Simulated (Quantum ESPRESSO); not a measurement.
# BaO (Fm-3m) in Quantum ESPRESSO: further runs

One crystal, BaO, is run at these levels: LDA; tasks: single point, equation of state.

Program: Quantum ESPRESSO 7.5. These are calculated values, not measurements. Logs are shortened: lines on timing, memory, paths and dates and some standing lists are left out, and cuts for length are marked.

## (1) Starting point

It takes space group Fm-3m (No. 225, cubic). The conventional cell has a = 5.500 Å, b = 5.500 Å, c = 5.500 Å, α = 90.00°, β = 90.00°, γ = 90.00°. Ba (site symmetry m-3m) has 6 O at 2.75 Å as nearest neighbours. O (site symmetry m-3m) is surrounded by 6 Ba at 2.75 Å.

## (2) Single point, LDA, 19.55 Å³/atom

Contents of pw.in:

```
&CONTROL
  calculation = 'scf'
  prefix = 'pwscf'
  outdir = './tmp'
  pseudo_dir = './pseudo'
  tprnfor = .true.
  tstress = .true.
  disk_io = 'nowf'
/
&SYSTEM
  ibrav = 0
  nat = 2
  ntyp = 2
  ecutwfc = 84
  nbnd = 14
  occupations = 'smearing'
  smearing = 'fd'
  degauss = 0.00367493
/
&ELECTRONS
  conv_thr = 4d-10
  electron_maxstep = 120
  mixing_beta = 0.5
/
ATOMIC_SPECIES
Ba   137.3270 Ba.upf
O     15.9990 O.upf
CELL_PARAMETERS angstrom
   0.0000000000    2.6938617990    2.6938617990
   2.6938617990    0.0000000000    2.6938617990
   2.6938617990    2.6938617990    0.0000000000
ATOMIC_POSITIONS crystal
Ba     0.0000000000    0.0000000000    0.0000000000
O      0.5000000000    0.5000000000    0.5000000000
K_POINTS automatic
8 8 8 0 0 0
```

Potentials or basis: PseudoDojo 0.4.1 SR LDA standard.

On the command line:

```console
> OMP_NUM_THREADS=1 pw.x -in pw.in > pw.out
```

pw.out:

```text
This program is part of the open-source Quantum ESPRESSO suite
     for quantum simulation of materials; please cite
[... 9 lines left out ...]
     --------------------
     sticks:   dense  smooth     PW     G-vecs:    dense   smooth      PW
     Sum        1189    1189    361                27317    27317    4477

     Using Slab Decomposition

     bravais-lattice index     =            0
     lattice parameter (alat)  =       7.1993  a.u.
     unit-cell volume          =     263.8472 (a.u.)^3
     number of atoms/cell      =            2
     number of atomic types    =            2
     number of electrons       =        16.00
     number of Kohn-Sham states=           14
     kinetic-energy cutoff     =      84.0000  Ry
     charge density cutoff     =     336.0000  Ry
     scf convergence threshold =      4.0E-10
     mixing beta               =       0.5000
     number of iterations used =            8  plain     mixing
     Exchange-correlation= SLA  PW   NOGX NOGC
                           (   1   4   0   0   0   0   0)

     celldm(1)=   7.199282  celldm(2)=   0.000000  celldm(3)=   0.000000
     celldm(4)=   0.000000  celldm(5)=   0.000000  celldm(6)=   0.000000

     crystal axes: (cart. coord. in units of alat)
               a(1) = (   0.000000   0.707107   0.707107 )
               a(2) = (   0.707107   0.000000   0.707107 )
               a(3) = (   0.707107   0.707107   0.000000 )

     reciprocal axes: (cart. coord. in units 2 pi/alat)
               b(1) = ( -0.707107  0.707107  0.707107 )
               b(2) = (  0.707107 -0.707107  0.707107 )
               b(3) = (  0.707107  0.707107 -0.707107 )

     PseudoPot. # 1 for Ba read from file:
     Ba.upf
     Pseudo is Norm-conserving + core correction, Zval = 10.0
     Generated using ONCVPSP code by D. R. Hamann
     Using radial grid of 1912 points,  6 beta functions with:
                l(1) =   0
                l(2) =   0
                l(3) =   1
                l(4) =   1
                l(5) =   2
                l(6) =   2

     PseudoPot. # 2 for O  read from file:
     O.upf
     Pseudo is Norm-conserving + core correction, Zval =  6.0
     Generated using ONCVPSP code by D. R. Hamann
     Using radial grid of  926 points,  5 beta functions with:
                l(1) =   0
                l(2) =   0
                l(3) =   1
                l(4) =   1
                l(5) =   2

     atomic species   valence    mass     pseudopotential
     Ba               10.00   137.32700     Ba( 1.00)
     O                 6.00    15.99900     O ( 1.00)

     48 Sym. Ops., with inversion, found

   Cartesian axes

     site n.     atom                  positions (alat units)
         1        Ba     tau(   1) = (   0.0000000   0.0000000   0.0000000  )
         2        O      tau(   2) = (   0.7071068   0.7071068   0.7071068  )

     number of k points=    29  Fermi-Dirac smearing, width (Ry)=  0.0037
                       cart. coord. in units 2pi/alat
        k(    1) = (   0.0000000   0.0000000   0.0000000), wk =   0.0039062
        k(    2) = (   0.0883883   0.0883883  -0.0883883), wk =   0.0312500
        k(    3) = (   0.1767767   0.1767767  -0.1767767), wk =   0.0312500
        k(    4) = (   0.2651650   0.2651650  -0.2651650), wk =   0.0312500
        k(    5) = (  -0.3535534  -0.3535534   0.3535534), wk =   0.0156250
        k(    6) = (   0.1767767   0.0000000   0.0000000), wk =   0.0234375
        k(    7) = (   0.2651650   0.0883883  -0.0883883), wk =   0.0937500
        k(    8) = (   0.3535534   0.1767767  -0.1767767), wk =   0.0937500
        k(    9) = (  -0.2651650  -0.4419417   0.4419417), wk =   0.0937500
        k(   10) = (  -0.1767767  -0.3535534   0.3535534), wk =   0.0937500
        k(   11) = (  -0.0883883  -0.2651650   0.2651650), wk =   0.0937500
        k(   12) = (   0.0000000  -0.1767767   0.1767767), wk =   0.0468750
        k(   13) = (   0.3535534   0.0000000   0.0000000), wk =   0.0234375
        k(   14) = (   0.4419417   0.0883883  -0.0883883), wk =   0.0937500
        k(   15) = (  -0.1767767  -0.5303301   0.5303301), wk =   0.0937500
        k(   16) = (  -0.0883883  -0.4419417   0.4419417), wk =   0.0937500
        k(   17) = (   0.0000000  -0.3535534   0.3535534), wk =   0.0468750
        k(   18) = (   0.5303301  -0.0000000   0.0000000), wk =   0.0234375
        k(   19) = (  -0.0883883  -0.6187184   0.6187184), wk =   0.0937500
        k(   20) = (   0.0000000  -0.5303301   0.5303301), wk =   0.0468750
        k(   21) = (  -0.7071068   0.0000000   0.0000000), wk =   0.0117188
        k(   22) = (   0.3535534   0.1767767   0.0000000), wk =   0.0937500
        k(   23) = (  -0.2651650  -0.4419417   0.6187184), wk =   0.1875000
        k(   24) = (  -0.1767767  -0.3535534   0.5303301), wk =   0.0937500
        k(   25) = (  -0.1767767  -0.5303301   0.7071068), wk =   0.0937500
        k(   26) = (  -0.0883883  -0.4419417   0.6187184), wk =   0.1875000
        k(   27) = (   0.0000000  -0.3535534   0.5303301), wk =   0.0937500
        k(   28) = (  -0.7071068   0.1767767  -0.0000000), wk =   0.0468750
        k(   29) = (  -0.7071068   0.3535534   0.0000000), wk =   0.0234375

     Dense  grid:    27317 G-vectors     FFT dimensions: (  45,  45,  45)

     Initial potential from superposition of free atoms

     starting charge      15.9858, renormalised to      16.0000
     Starting wfcs are    9 randomized atomic wfcs +    5 random wfcs

     Self-consistent Calculation

     iteration #  1     ecut=    84.00 Ry     beta= 0.50
     Davidson diagonalization with overlap
     ethr =  1.00E-02,  avg # of iterations =  6.8

     total energy              =     -89.31241975 Ry
     estimated scf accuracy    <       0.67767315 Ry

     iteration #  2     ecut=    84.00 Ry     beta= 0.50
     Davidson diagonalization with overlap
     ethr =  4.24E-03,  avg # of iterations =  2.0

     total energy              =     -89.43051086 Ry
     estimated scf accuracy    <       0.72273588 Ry

     iteration #  3     ecut=    84.00 Ry     beta= 0.50
     Davidson diagonalization with overlap
     ethr =  4.24E-03,  avg # of iterations =  2.0

     negative rho (up, down):  3.540E-07 0.000E+00

     total energy              =     -89.56749408 Ry
[... 33 lines left out ...]

     total energy              =     -89.57442347 Ry
     estimated scf accuracy    <       0.00000031 Ry

     iteration #  9     ecut=    84.00 Ry     beta= 0.50
     Davidson diagonalization with overlap
     ethr =  1.94E-09,  avg # of iterations =  2.3

     total energy              =     -89.57442355 Ry
     estimated scf accuracy    <          5.9E-10 Ry

     iteration # 10     ecut=    84.00 Ry     beta= 0.50
     Davidson diagonalization with overlap
     ethr =  3.70E-12,  avg # of iterations =  3.9

     End of self-consistent calculation

          k = 0.0000 0.0000 0.0000 (  3479 PWs)   bands (ev):

   -16.4013  -5.4283  -0.6465  -0.6465  -0.6465   8.8479   8.8479   8.8479
    13.1772  14.0611  14.0611  14.0611  16.5967  16.5967

          k = 0.0884 0.0884-0.0884 (  3443 PWs)   bands (ev):

   -16.3504  -5.5812  -0.6783  -0.6682  -0.6682   8.4893   8.6220   8.6220
    13.7657  13.9829  14.3757  14.3757  17.0500  17.0500

          k = 0.1768 0.1768-0.1768 (  3428 PWs)   bands (ev):

   -16.2234  -5.9492  -0.7502  -0.7189  -0.7189   7.8157   8.1438   8.1438
    13.7813  15.2388  15.2388  15.5351  18.1616  18.1616

          k = 0.2652 0.2652-0.2652 (  3431 PWs)   bands (ev):

   -16.0898  -6.3163  -0.8156  -0.7676  -0.7676   7.2738   7.7329   7.7329
    14.1348  16.3263  16.3263  17.1234  19.5406  19.5406

          k =-0.3536-0.3536 0.3536 (  3426 PWs)   bands (ev):

   -16.0323  -6.4684  -0.8409  -0.7872  -0.7872   7.0720   7.5773   7.5773
    14.3952  16.8822  16.8822  17.7245  20.7019  20.7020

          k = 0.1768 0.0000 0.0000 (  3439 PWs)   bands (ev):

   -16.3339  -5.6059  -0.7675  -0.7675  -0.5765   8.0859   8.8398   8.8398
    13.2883  13.8931  14.7616  14.7616  16.8291  17.5172

          k = 0.2652 0.0884-0.0884 (  3444 PWs)   bands (ev):

   -16.2333  -5.8458  -0.8777  -0.8717  -0.6722   7.7089   8.5561   8.6366
    13.0101  14.7808  15.6144  15.6411  17.5133  18.4175

          k = 0.3536 0.1768-0.1768 (  3452 PWs)   bands (ev):

   -16.1023  -6.1652  -0.9404  -0.9214  -0.8900   7.5612   8.0198   8.1992
    13.4298  15.6155  16.6470  17.0602  18.9529  19.3189

          k =-0.2652-0.4419 0.4419 (  3430 PWs)   bands (ev):

   -16.0187  -6.3713  -1.1038  -0.9207  -0.8896   7.4329   7.8132   7.8478
    14.1988  15.8166  17.1195  18.1865  20.3624  20.4369

          k =-0.1768-0.3536 0.3536 (  3424 PWs)   bands (ev):

   -16.0373  -6.3380  -1.1986  -0.8325  -0.7937   7.3223   7.6530   8.1707
    14.2551  15.8696  16.5203  17.8261  19.9184  20.6601

          k =-0.0884-0.2652 0.2652 (  3437 PWs)   bands (ev):

   -16.1456  -6.0903  -1.1201  -0.7241  -0.6873   7.5111   7.7833   8.5982
    13.7192  15.4137  15.5025  16.6455  18.9109  18.9936

          k = 0.0000-0.1768 0.1768 (  3451 PWs)   bands (ev):

   -16.2745  -5.7794  -0.9021  -0.6575  -0.6343   7.9635   8.1657   8.8201
    13.5687  14.5284  14.6038  15.4565  17.5098  17.9315

          k = 0.3536 0.0000 0.0000 (  3479 PWs)   bands (ev):

   -16.1700  -5.8503  -1.0466  -1.0466  -0.9708   7.7963   8.9131   8.9131
    12.1182  14.9420  16.5375  16.5375  17.4806  18.7566

          k = 0.4419 0.0884-0.0884 (  3439 PWs)   bands (ev):

   -16.0676  -5.9688  -1.4113  -1.1507  -1.1460   8.1279   8.6920   8.7748
    12.0645  15.7180  17.2919  17.4281  18.4915  19.2961

          k =-0.1768-0.5303 0.5303 (  3417 PWs)   bands (ev):

   -15.9853  -6.1215  -1.7531  -1.1369  -1.1202   8.1700   8.3763   8.5474
    12.8585  15.9959  17.4132  17.8215  19.8396  20.8542

          k =-0.0884-0.4419 0.4419 (  3430 PWs)   bands (ev):

   -15.9745  -6.2107  -1.8260  -1.0121  -0.9807   7.7144   7.9682   8.8847
    14.1372  15.0553  17.2634  17.5664  19.8890  21.1790

          k = 0.0000-0.3536 0.3536 (  3445 PWs)   bands (ev):

   -16.0423  -6.1945  -1.5767  -0.8411  -0.8000   7.4702   7.7314   8.9469
    14.0829  15.2908  16.1676  17.0600  19.6100  21.1945

          k = 0.5303-0.0000 0.0000 (  3423 PWs)   bands (ev):

   -16.0049  -5.8343  -1.9899  -1.3092  -1.3092   8.7665   9.0784   9.0784
    11.3167  15.7593  18.3446  18.6713  18.6713  18.7769

          k =-0.0884-0.6187 0.6187 (  3422 PWs)   bands (ev):

   -15.9509  -5.8426  -2.3383  -1.3355  -1.3311   8.8585   8.9359   9.2301
    11.5474  16.1888  17.5503  18.7354  19.4376  20.9410

          k = 0.0000-0.5303 0.5303 (  3430 PWs)   bands (ev):

   -15.9383  -6.0010  -2.2810  -1.2176  -1.2013   8.2980   8.4818   9.3066
    12.6357  16.1071  16.9177  18.4135  19.5034  21.3790

          k =-0.7071 0.0000 0.0000 (  3378 PWs)   bands (ev):

   -15.9363  -5.7148  -2.5716  -1.4137  -1.4137   9.1683   9.1683   9.4956
    11.0401  15.8037  18.8224  19.0139  19.8508  19.8508

          k = 0.3536 0.1768 0.0000 (  3440 PWs)   bands (ev):

   -16.1314  -6.0092  -1.2100  -0.9258  -0.8156   7.6890   8.1403   8.8808
    12.8345  15.3820  16.1966  16.7047  18.4599  19.2085

          k =-0.2652-0.4419 0.6187 (  3434 PWs)   bands (ev):

   -16.0256  -6.1786  -1.4450  -1.2427  -0.7668   7.6890   7.9849   8.7334
    13.4097  15.5683  17.1080  17.3076  19.4762  20.9429

          k =-0.1768-0.3536 0.5303 (  3414 PWs)   bands (ev):

   -15.9806  -6.2509  -1.4708  -1.4356  -0.7490   7.5524   8.3273   8.3773
    14.2543  14.8791  17.6096  17.8160  20.1241  21.4695

          k =-0.1768-0.5303 0.7071 (  3413 PWs)   bands (ev):

   -15.9899  -5.9789  -1.8687  -1.4967  -0.9867   8.3158   8.6579   9.0383
    12.1328  16.1004  16.9678  18.4919  18.9565  20.8712

          k =-0.0884-0.4419 0.6187 (  3415 PWs)   bands (ev):

   -15.9446  -6.0352  -2.0733  -1.6590  -0.8182   7.8966   8.8973   9.0577
    13.0250  15.2999  16.9538  18.8392  19.7598  21.7136

          k = 0.0000-0.3536 0.5303 (  3426 PWs)   bands (ev):

   -15.9597  -6.1197  -1.9106  -1.5540  -0.7265   7.6621   8.4654   9.1202
    14.0815  14.4274  17.1575  18.1529  19.7403  21.2457

          k =-0.7071 0.1768-0.0000 (  3402 PWs)   bands (ev):

   -15.9320  -5.8591  -2.4241  -1.6099  -1.0571   8.4325   9.1243   9.4015
    11.8831  16.3386  16.6176  19.2691  19.8659  21.6499

          k =-0.7071 0.3536 0.0000 (  3400 PWs)   bands (ev):

   -15.9277  -5.9894  -2.0408  -2.0408  -0.6910   7.7624   9.2127   9.2127
    13.9342  13.9342  16.7349  19.7969  19.8811  21.7128

     the Fermi energy is    10.2815 ev

!    total energy              =     -89.57442356 Ry
     estimated scf accuracy    <          1.4E-10 Ry
     smearing contrib. (-TS)   =      -0.00000000 Ry
     internal energy E=F+TS    =     -89.57442356 Ry

     The total energy is F=E-TS. E is the sum of the following terms:
     one-electron contribution =      -7.35284460 Ry
     hartree contribution      =      13.61430818 Ry
     xc contribution           =     -21.74833881 Ry
     ewald contribution        =     -74.08754832 Ry

     convergence has been achieved in  10 iterations

     Forces acting on atoms (cartesian axes, Ry/au):

     atom    1 type  1   force =    -0.00000000   -0.00000000   -0.00000000
     atom    2 type  2   force =     0.00000000    0.00000000   -0.00000000

     Total force =     0.000000     Total SCF correction =     0.000000

     Computing stress (Cartesian axis) and pressure

          total   stress  (Ry/bohr**3)                   (kbar)     P=       32.76
   0.00022273   0.00000000   0.00000000           32.76        0.00        0.00
  -0.00000000   0.00022273   0.00000000           -0.00       32.76        0.00
   0.00000000   0.00000000   0.00022273            0.00        0.00       32.76

=------------------------------------------------------------------------------=
   JOB DONE.
=------------------------------------------------------------------------------=
```

Wall time 27 s (1 thread of Arm Neoverse V1, shared host); peak memory 0.07 GiB.

What came out:

```yaml
Free_energy: -1218.7221 eV
Pressure: 3.3 GPa
Band_gap_on_the_k_mesh: 1.54 eV, direct
```

Caveat: this release of the barium file is off; spin-orbit coupling is left out, which moves the levels of the heavy elements.

## (3) Single point, LDA, 19.97 Å³/atom

Edit pw.in of step 2 so:

```diff
@@ -28,5 +28,5 @@
 CELL_PARAMETERS angstrom
-   0.0000000000    2.6938617990    2.6938617990
-   2.6938617990    0.0000000000    2.6938617990
-   2.6938617990    2.6938617990    0.0000000000
+   0.0000000000    2.7128332818    2.7128332818
+   2.7128332818    0.0000000000    2.7128332818
+   2.7128332818    2.7128332818    0.0000000000
 ATOMIC_POSITIONS crystal
```

Potentials or basis: PseudoDojo 0.4.1 SR LDA standard.

On the command line:

```console
> OMP_NUM_THREADS=1 pw.x -in pw.in > pw.out
```

Run time: 29 s. Hardware: 1 thread of Arm Neoverse V1, shared host; peak memory 0.07 GiB.

It converged, with:

* Free energy: -1218.7339 eV
* Pressure: 1.3 GPa
* Band gap on the k mesh: 1.64 eV, direct

Caveat: this release of the barium file is off; spin-orbit coupling is left out, which moves the levels of the heavy elements.

## (4) Single point, LDA, 20.38 Å³/atom

Edit pw.in of step 3 so:

```diff
@@ -28,5 +28,5 @@
 CELL_PARAMETERS angstrom
-   0.0000000000    2.7128332818    2.7128332818
-   2.7128332818    0.0000000000    2.7128332818
-   2.7128332818    2.7128332818    0.0000000000
+   0.0000000000    2.7315430680    2.7315430680
+   2.7315430680    0.0000000000    2.7315430680
+   2.7315430680    2.7315430680    0.0000000000
 ATOMIC_POSITIONS crystal
```

On the command line:

```console
> OMP_NUM_THREADS=1 pw.x -in pw.in > pw.out
```

Wall time 30 s (1 thread of Arm Neoverse V1, shared host); peak memory 0.07 GiB.

Results (log left out):

```yaml
Free_energy: -1218.7358 eV
Pressure: -0.5 GPa
Band_gap_on_the_k_mesh: 1.72 eV, direct
```

Caveat: this release of the barium file is off; spin-orbit coupling is left out, which moves the levels of the heavy elements.

## (5) Single point, LDA, 20.80 Å³/atom

Edit pw.in of step 4 so:

```diff
@@ -28,5 +28,5 @@
 CELL_PARAMETERS angstrom
-   0.0000000000    2.7315430680    2.7315430680
-   2.7315430680    0.0000000000    2.7315430680
-   2.7315430680    2.7315430680    0.0000000000
+   0.0000000000    2.7500000000    2.7500000000
+   2.7500000000    0.0000000000    2.7500000000
+   2.7500000000    2.7500000000    0.0000000000
 ATOMIC_POSITIONS crystal
```

On the command line:

```console
> OMP_NUM_THREADS=1 pw.x -in pw.in > pw.out
```

Run time: 30 s. Hardware: 1 thread of Arm Neoverse V1, shared host; peak memory 0.07 GiB.

The run converged. Its results:

- Free energy: -1218.7290 eV
- Pressure: -2.1 GPa
- Band gap on the k mesh: 1.80 eV, direct

Caveat: this release of the barium file is off; spin-orbit coupling is left out, which moves the levels of the heavy elements.

## (6) Single point, LDA, 21.21 Å³/atom

Edit pw.in of step 5 so:

```diff
@@ -28,5 +28,5 @@
 CELL_PARAMETERS angstrom
-   0.0000000000    2.7500000000    2.7500000000
-   2.7500000000    0.0000000000    2.7500000000
-   2.7500000000    2.7500000000    0.0000000000
+   0.0000000000    2.7682124513    2.7682124513
+   2.7682124513    0.0000000000    2.7682124513
+   2.7682124513    2.7682124513    0.0000000000
 ATOMIC_POSITIONS crystal
```

Potentials or basis: PseudoDojo 0.4.1 SR LDA standard.

On the command line:

```console
> OMP_NUM_THREADS=1 pw.x -in pw.in > pw.out
```

Wall time 30 s (1 thread of Arm Neoverse V1, shared host); peak memory 0.08 GiB.

It converged, with:

```yaml
Free_energy: -1218.7143 eV
Pressure: -3.5 GPa
Band_gap_on_the_k_mesh: 1.87 eV, direct
```

Caveat: this release of the barium file is off; spin-orbit coupling is left out, which moves the levels of the heavy elements.

## (7) Single point, LDA, 21.63 Å³/atom

Edit pw.in of step 6 so:

```diff
@@ -28,5 +28,5 @@
 CELL_PARAMETERS angstrom
-   0.0000000000    2.7682124513    2.7682124513
-   2.7682124513    0.0000000000    2.7682124513
-   2.7682124513    2.7682124513    0.0000000000
+   0.0000000000    2.7861883605    2.7861883605
+   2.7861883605    0.0000000000    2.7861883605
+   2.7861883605    2.7861883605    0.0000000000
 ATOMIC_POSITIONS crystal
```

On the command line:

```console
> OMP_NUM_THREADS=1 pw.x -in pw.in > pw.out
```

Run time: 30 s. Hardware: 1 thread of Arm Neoverse V1, shared host; peak memory 0.08 GiB.

Results (log left out):

```yaml
Free_energy: -1218.6927 eV
Pressure: -4.8 GPa
Band_gap_on_the_k_mesh: 1.94 eV, direct
```

Caveat: this release of the barium file is off; spin-orbit coupling is left out, which moves the levels of the heavy elements.

## (8) Single point, LDA, 22.04 Å³/atom

Edit pw.in of step 7 so:

```diff
@@ -28,5 +28,5 @@
 CELL_PARAMETERS angstrom
-   0.0000000000    2.7861883605    2.7861883605
-   2.7861883605    0.0000000000    2.7861883605
-   2.7861883605    2.7861883605    0.0000000000
+   0.0000000000    2.8039352617    2.8039352617
+   2.8039352617    0.0000000000    2.8039352617
+   2.8039352617    2.8039352617    0.0000000000
 ATOMIC_POSITIONS crystal
```

On the command line:

```console
> OMP_NUM_THREADS=1 pw.x -in pw.in > pw.out
```

It took 30 s on 1 thread of Arm Neoverse V1, shared host; peak memory 0.08 GiB.

It converged, with:

```yaml
Free_energy: -1218.6648 eV
Pressure: -5.9 GPa
Band_gap_on_the_k_mesh: 2.00 eV, direct
```

Caveat: this release of the barium file is off; spin-orbit coupling is left out, which moves the levels of the heavy elements.

## (9) Equation of state, LDA

Potentials or basis: PseudoDojo 0.4.1 SR LDA standard.

This step only gathers the single runs of the series.

What came out:

| Property | Result |
| --- | --- |
| Equilibrium volume | 20.26 Å³/atom |
| Bulk modulus | 85 GPa |
| Pressure derivative of the bulk modulus | 4.6 |

Energy against volume, from the lowest point:
| volume (Å³/atom) | energy (meV/atom) |
| --- | --- |
| 19.549 | 6.86 |
| 19.965 | 0.97 |
| 20.381 | 0.00 |
| 20.797 | 3.43 |
| 21.213 | 10.77 |
| 21.629 | 21.59 |
| 22.045 | 35.52 |

Caveat: this release of the barium file is off. LDA usually gives volumes a few per cent too small.
